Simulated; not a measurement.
# NbN (P6_3/mmc): one cell, many starting occupations (series 2), part 2 of 2

Task: map the metastable states of NbN (P6_3/mmc) by varying the start. Cell and atoms stay fixed.

DFT r²SCAN+U (U_eff = 3 eV on Nb d), plane waves, PAW. The steps go on from the part before.

### Step 5. Random orbitals: fully mixed, one electron fewer

input.yaml

```yaml
crystal:
  lattice:
    - [2.9670017, 0.0, 0.0]
    - [-1.48350085, 2.56949885, 0.0]
    - [0.0, 0.0, 5.53800106]
  atoms:
    - { symbol: Nb, position: [0.3333333333, 0.6666666667, 0.25], spin: 1.0 }
    - { symbol: Nb, position: [0.6666666667, 0.3333333333, 0.75], spin: 1.0 }
    - { symbol: "N", position: [0.0, 0.0, 0.0] }
    - { symbol: "N", position: [0.0, 0.0, 0.5] }
basis:
  ecutwfc: 500
  ecutrho_ratio: 4
kpoints:
  mp_grid: { grid: [7, 7, 4] }
hamiltonian:
  xc: r2scan
  hubbard:
    sites:
      - { site: 0, l: d, u_eff: 3.0, starting_ns: [{ spin: up, occupation_matrix: s0up }, { spin: down, occupation_matrix: s0down }] }
      - { site: 1, l: d, u_eff: 3.0, starting_ns: [{ spin: up, occupation_matrix: s1up }, { spin: down, occupation_matrix: s1down }] }
    occupation_matrices:
      s0up:
        matrix:
          - [0.03838, 0.03546, -0.0197, 0.08798, 0.08798]
          - [0.03546, 0.08838, -0.03799, 0.16968, 0.16968]
          - [-0.0197, -0.03799, 0.0411, -0.09427, -0.09427]
          - [0.08798, 0.16968, -0.09427, 0.44107, 0.42107]
          - [0.08798, 0.16968, -0.09427, 0.42107, 0.44107]
      s0down:
        matrix:
          - [0.02, 0.0, 0.0, 0.0, 0.0]
          - [0.0, 0.02, 0.0, 0.0, 0.0]
          - [0.0, 0.0, 0.02, 0.0, 0.0]
          - [0.0, 0.0, 0.0, 0.02, 0.0]
          - [0.0, 0.0, 0.0, 0.0, 0.02]
      s1up:
        matrix:
          - [0.08379, 0.1006, 0.08342, 0.08587, 0.17911]
          - [0.1006, 0.17863, 0.13155, 0.13542, 0.28244]
          - [0.08342, 0.13155, 0.12909, 0.1123, 0.23422]
          - [0.08587, 0.13542, 0.1123, 0.1356, 0.24111]
          - [0.17911, 0.28244, 0.23422, 0.24111, 0.52289]
      s1down:
        matrix:
          - [0.02, 0.0, 0.0, 0.0, 0.0]
          - [0.0, 0.02, 0.0, 0.0, 0.0]
          - [0.0, 0.0, 0.02, 0.0, 0.0]
          - [0.0, 0.0, 0.0, 0.02, 0.0]
          - [0.0, 0.0, 0.0, 0.0, 0.02]
    ns_hold: { iters: 5 }
scf:
  occupations: { method: gaussian, width: 0.05 }
  lower_state_search: "off"
  max_iter: 150
output:
  forces: true
  stress: true
  eigenvalues: true
  populations: true
  hubbard: { sites: [{ site: 0, l: d }, { site: 1, l: d }] }
magnetization:
  spin_polarized: true
```

The typed matrices are held for 5 cycles.

On the command line:

```console
$ dft run input.yaml --threads 4 --pin off --max-ram 6144MiB --backend cpu --events-out ev --progress --plain --runs-dir out
```

The log of the run, shortened:

```text
Warning: crystal.symmetry: narrowed to the stabiliser of the occupation matrices — unitary ops 24 → 1; lowered by the specified shells (site 0, l: d), (site 1, l: d); largest admitted image defect 2.2e-16, smallest excluded 2.8e-1 — at a splitting's scale: the group the occupation [...]
Warning: RAYON_NUM_THREADS=4 ignored (pool sized by the plan → 4); use --threads N
Nb: projections on atomic orbitals take those of the free atom [Ar 3d10] 4s2 4p6 4d4 5s1, of charge +0.00 (hamiltonian.pseudopotentials.projection_atoms); the dataset's partial waves leave at most 4.9e-6 of an orbital's norm unspanned inside its sphere
N: projections on atomic orbitals take those of the free atom [He] 2s2 2p3, of charge +0.00 (hamiltonian.pseudopotentials.projection_atoms); the dataset's partial waves leave at most 9.3e-9 of an orbital's norm unspanned inside its sphere
[...]
Pseudopotentials: kind: paw
Pseudopotential: Nb, paw, valence charge 13, recommended cutoff 500 eV (meta_gga), Nb.paw
Pseudopotential: N, paw, valence charge 5, recommended cutoff 500 eV (meta_gga), N.paw
Functional definition: r2SCAN
[...]
Crystal: 4 atoms, lattice volume = 42.220 Å³
Basis set: ecut = 500 eV, 1101 PW (Γ), exchange–correlation on 96×96×180 points (64 copies of the dense FFT grid, shifted against one another)
[...]
WARN: the starting moments were not kept: the SCF closed with an absolute magnetisation of 3.5e-4 μB, where they sum to 2 μB in size (2 sites). That is at most 0.1 of that sum. Measured as dr2_m measures the in/out step, that magnetisation stands 1.7e-8 eV from none, at or under the [...]
WARN: hamiltonian.hubbard: on 4 of 4 specified blocks the occupation matrix of this SCF's result fails the test of the specified filling. At site 0 ↑ (sites count from 0 in the list of atoms of the cell that this SCF solves) the least filled combination of the orbitals specified full has [...]
     0     Nb     12.2434     0.0001
     1     Nb     12.2434     0.0001
     2      N      5.6824    -0.0000
     3      N      5.6824    -0.0000
  spilling = 0.004119 (of n_electrons = 36.000000)
--- Occupation matrices: 2 shells (run DFT+U table (all-electron-ortho-atomic); ε = 2.02e-3) ---
  Nb0 d_4D: site group D3h (-6m2)
  Nb0 d_4D up     Tr n = 1.9335  λ = 0.272 0.272 0.435 0.435 0.520  [2× xz 0.50 E''(1.00) | 2× x2-y2 0.50 E'(1.00) | z2 1.00 A1'(1.00)]
  Nb0 d_4D dn     Tr n = 1.9334  λ = 0.272 0.272 0.435 0.435 0.520  [2× xz 0.50 E''(1.00) | 2× x2-y2 0.50 E'(1.00) | z2 1.00 A1'(1.00)]
  specified occupation → Nb0 d_4D up: matrix, ‖Δ‖_F = 0.9280, Tr Δ = -0.8835, displaced = 0.9935, d_λ = 0.8211; orbital distance = 1.4005
  specified occupation → Nb0 d_4D dn: matrix, ‖Δ‖_F = 0.8491, Tr Δ = -1.8334, displaced = 0.9167, d_λ = 0.8491; orbital distance = 0.0000
  Nb1 d_4D: site group D3h (-6m2)
  Nb1 d_4D up     Tr n = 1.9335  λ = 0.272 0.272 0.435 0.435 0.520  [2× xz 0.50 E''(1.00) | 2× x2-y2 0.50 E'(1.00) | z2 1.00 A1'(1.00)]
  Nb1 d_4D dn     Tr n = 1.9334  λ = 0.272 0.272 0.435 0.435 0.520  [2× xz 0.50 E''(1.00) | 2× x2-y2 0.50 E'(1.00) | z2 1.00 A1'(1.00)]
  specified occupation → Nb1 d_4D up: matrix, ‖Δ‖_F = 0.9547, Tr Δ = -0.8835, displaced = 1.0241, d_λ = 0.8211; orbital distance = 1.3659
  specified occupation → Nb1 d_4D dn: matrix, ‖Δ‖_F = 0.8491, Tr Δ = -1.8334, displaced = 0.9167, d_λ = 0.8491; orbital distance = 0.0000
  Tr n, λ and their labels are of the run-group-symmetrised matrices; stabiliser: 48 of 48 elements of G0×{1,Θ} (closed), max defect 1.7e-4 at τ = 4.3e-4
```

Run time: 33 s. Hardware: 4 threads of Intel Xeon Platinum 8488C (Sapphire Rapids), shared host; peak memory 0.79 GiB.

Result: no gap, pressure 5.8 GPa, no moment over 0.05 μB in any sphere, largest force component 0.00 eV/Å, 1 symmetry operation imposed. The program reports that the typed filling wasn't kept.

The shells' filling, with natural orbitals sorted by occupation:

| shell | channel | electrons | over 0.8 | 0.2 to 0.8 | under 0.2 |
| --- | --- | --- | --- | --- | --- |
| Nb 4d (atom 1) | up | 1.93 | 0 | 5 | 0 |
| Nb 4d (atom 1) | down | 1.93 | 0 | 5 | 0 |

### Step 6. Random orbitals: drawn by pairs, second filling

input.yaml

```yaml
crystal:
  lattice:
    - [2.9670017, 0.0, 0.0]
    - [-1.48350085, 2.56949885, 0.0]
    - [0.0, 0.0, 5.53800106]
  atoms:
    - { symbol: Nb, position: [0.3333333333, 0.6666666667, 0.25], spin: 0.3 }
    - { symbol: Nb, position: [0.6666666667, 0.3333333333, 0.75], spin: 0.3 }
    - { symbol: "N", position: [0.0, 0.0, 0.0] }
    - { symbol: "N", position: [0.0, 0.0, 0.5] }
basis:
  ecutwfc: 500
  ecutrho_ratio: 4
kpoints:
  mp_grid: { grid: [7, 7, 4] }
hamiltonian:
  xc: r2scan
  hubbard:
    sites:
      - { site: 0, l: d, u_eff: 3.0, starting_ns: [{ spin: up, occupation_matrix: s0up }, { spin: down, occupation_matrix: s0down }] }
      - { site: 1, l: d, u_eff: 3.0, starting_ns: [{ spin: up, occupation_matrix: s1up }, { spin: down, occupation_matrix: s1down }] }
    occupation_matrices:
      s0up:
        matrix:
          - [0.25587, 0.0, 0.0, -0.41042, 0.0]
          - [0.0, 0.02, 0.0, 0.0, 0.0]
          - [0.0, 0.0, 0.02, 0.0, 0.0]
          - [-0.41042, 0.0, 0.0, 0.73413, 0.0]
          - [0.0, 0.0, 0.0, 0.0, 0.02]
      s0down:
        matrix:
          - [0.02, 0.0, 0.0, 0.0, 0.0]
          - [0.0, 0.495, 0.0, 0.0, -0.475]
          - [0.0, 0.0, 0.02, 0.0, 0.0]
          - [0.0, 0.0, 0.0, 0.02, 0.0]
          - [0.0, -0.475, 0.0, 0.0, 0.495]
      s1up:
        matrix:
          - [0.02, 0.0, 0.0, 0.0, 0.0]
          - [0.0, 0.97, 0.0, 0.0, 0.0]
          - [0.0, 0.0, 0.02, 0.0, 0.0]
          - [0.0, 0.0, 0.0, 0.02, 0.0]
          - [0.0, 0.0, 0.0, 0.0, 0.02]
      s1down:
        matrix:
          - [0.02, 0.0, 0.0, 0.0, 0.0]
          - [0.0, 0.25587, 0.0, 0.0, 0.41042]
          - [0.0, 0.0, 0.02, 0.0, 0.0]
          - [0.0, 0.0, 0.0, 0.02, 0.0]
          - [0.0, 0.41042, 0.0, 0.0, 0.73413]
    ns_hold: { iters: 12 }
scf:
  occupations: { method: gaussian, width: 0.05 }
  lower_state_search: "off"
  max_iter: 150
output:
  forces: true
  stress: true
  eigenvalues: true
  populations: true
  hubbard: { sites: [{ site: 0, l: d }, { site: 1, l: d }] }
magnetization:
  spin_polarized: true
```

The typed matrices put 0.97 on the chosen orbitals and 0.02 on the others, and are held for 12 cycles.

On the command line:

```console
$ dft run input.yaml --threads 4 --pin off --max-ram 6144MiB --backend cpu --events-out ev --progress --plain --runs-dir out
```

The log of the run, shortened:

```text
Warning: crystal.symmetry: narrowed to the stabiliser of the occupation matrices — unitary ops 24 → 2; lowered by the specified shells (site 0, l: d), (site 1, l: d); largest admitted image defect 4.4e-16, smallest excluded 7.1e-1 — at a splitting's scale: the group the occupation [...]
Warning: RAYON_NUM_THREADS=4 ignored (pool sized by the plan → 4); use --threads N
Nb: projections on atomic orbitals take those of the free atom [Ar 3d10] 4s2 4p6 4d4 5s1, of charge +0.00 (hamiltonian.pseudopotentials.projection_atoms); the dataset's partial waves leave at most 4.9e-6 of an orbital's norm unspanned inside its sphere
N: projections on atomic orbitals take those of the free atom [He] 2s2 2p3, of charge +0.00 (hamiltonian.pseudopotentials.projection_atoms); the dataset's partial waves leave at most 9.3e-9 of an orbital's norm unspanned inside its sphere
[...]
[... 4 set-up lines as earlier in the session ...]
[...]
Crystal: 4 atoms, lattice volume = 42.220 Å³
Basis set: ecut = 500 eV, 1101 PW (Γ), exchange–correlation on 96×96×180 points (64 copies of the dense FFT grid, shifted against one another)
[...]
WARN: the starting moments were not kept: the SCF closed with an absolute magnetisation of 6.0e-4 μB, where they sum to 0.6 μB in size (2 sites). That is at most 0.1 of that sum. Measured as dr2_m measures the in/out step, that magnetisation stands 4.8e-8 eV from none, at or under the [...]
WARN: hamiltonian.hubbard: on 4 of 4 specified blocks the occupation matrix of this SCF's result fails the test of the specified filling. At site 0 ↑ (sites count from 0 in the list of atoms of the cell that this SCF solves) the least filled combination of the orbitals specified full has [...]
     0     Nb     12.2434    -0.0002
     1     Nb     12.2434    -0.0002
     2      N      5.6824     0.0000
     3      N      5.6824     0.0000
  spilling = 0.004119 (of n_electrons = 36.000000)
--- Occupation matrices: 2 shells (run DFT+U table (all-electron-ortho-atomic); ε = 2.71e-3) ---
  Nb0 d_4D: site group D3h (-6m2)
  Nb0 d_4D up     Tr n = 1.9333  λ = 0.272 0.272 0.435 0.435 0.520  [2× xz 0.50 E''(1.00) | 2× x2-y2 0.50 E'(1.00) | z2 1.00 A1'(1.00)]
  Nb0 d_4D dn     Tr n = 1.9336  λ = 0.272 0.272 0.435 0.435 0.520  [2× xz 0.50 E''(1.00) | 2× x2-y2 0.50 E'(1.00) | z2 1.00 A1'(1.00)]
  specified occupation → Nb0 d_4D up: matrix, ‖Δ‖_F = 0.8917, Tr Δ = -0.8833, displaced = 0.9571, d_λ = 0.8210; orbital distance = 1.2261
  specified occupation → Nb0 d_4D dn: matrix, ‖Δ‖_F = 0.9949, Tr Δ = -0.8836, displaced = 1.0652, d_λ = 0.8212; orbital distance = 1.4142
  Nb1 d_4D: site group D3h (-6m2)
  Nb1 d_4D up     Tr n = 1.9333  λ = 0.272 0.272 0.435 0.435 0.520  [2× xz 0.50 E''(1.00) | 2× x2-y2 0.50 E'(1.00) | z2 1.00 A1'(1.00)]
  Nb1 d_4D dn     Tr n = 1.9336  λ = 0.272 0.272 0.435 0.435 0.520  [2× xz 0.50 E''(1.00) | 2× x2-y2 0.50 E'(1.00) | z2 1.00 A1'(1.00)]
  specified occupation → Nb1 d_4D up: matrix, ‖Δ‖_F = 1.0698, Tr Δ = -0.8833, displaced = 1.1397, d_λ = 0.8210; orbital distance = 1.4142
  specified occupation → Nb1 d_4D dn: matrix, ‖Δ‖_F = 0.9550, Tr Δ = -0.8836, displaced = 1.0230, d_λ = 0.8212; orbital distance = 1.4142
  Tr n, λ and their labels are of the run-group-symmetrised matrices; stabiliser: 48 of 48 elements of G0×{1,Θ} (closed), max defect 2.8e-4 at τ = 5.8e-4
```

Run time: 24 s. Hardware: 4 threads of Intel Xeon Platinum 8488C (Sapphire Rapids), shared host; peak memory 0.7 GiB.

It ends with no gap, pressure 5.8 GPa, no moment over 0.05 μB in any sphere, largest force component 0.00 eV/Å, 2 symmetry operations imposed. The program reports that the typed filling wasn't kept.

The shells' filling, with natural orbitals sorted by occupation:

```
         shell  channel  electrons  over 0.8  0.2 to 0.8  under 0.2
Nb 4d (atom 1)       up       1.93         0           5          0
Nb 4d (atom 1)     down       1.93         0           5          0
```

### Step 7. All runs side by side

This closing draws on all 2 parts.

Energies count from the lowest free state and have the smearing extrapolated to zero.

| start | energy (meV/atom) | gap (eV) | pressure (GPa) | largest moment (μB) | SCF cycles | time |
| --- | --- | --- | --- | --- | --- | --- |
| random orbitals: fully mixed, first filling | 0.0 | metal | 5.8 | 0.00 | 44 | 24 s |
| random orbitals: single harmonics, second filling | 0.0 | metal | 5.8 | 0.00 | 40 | 19 s |
| random orbitals: fully mixed, first filling (earlier series) | 0.0 | metal | 5.8 | 0.00 | 44 | 28 s |
| random orbitals: drawn by pairs, second filling | 0.0 | metal | 5.8 | 0.00 | 41 | 24 s |
| random orbitals: fully mixed, one electron fewer | 0.0 | metal | 5.8 | 0.00 | 33 | 33 s |
| random orbitals: single harmonics, first filling | 0.0 | metal | 5.8 | 0.00 | 40 | 12 s |

The 6 free runs end within about 1 meV/atom of each other. The lowest state found need not be the ground state, and the geometry wasn't relaxed for any of them.
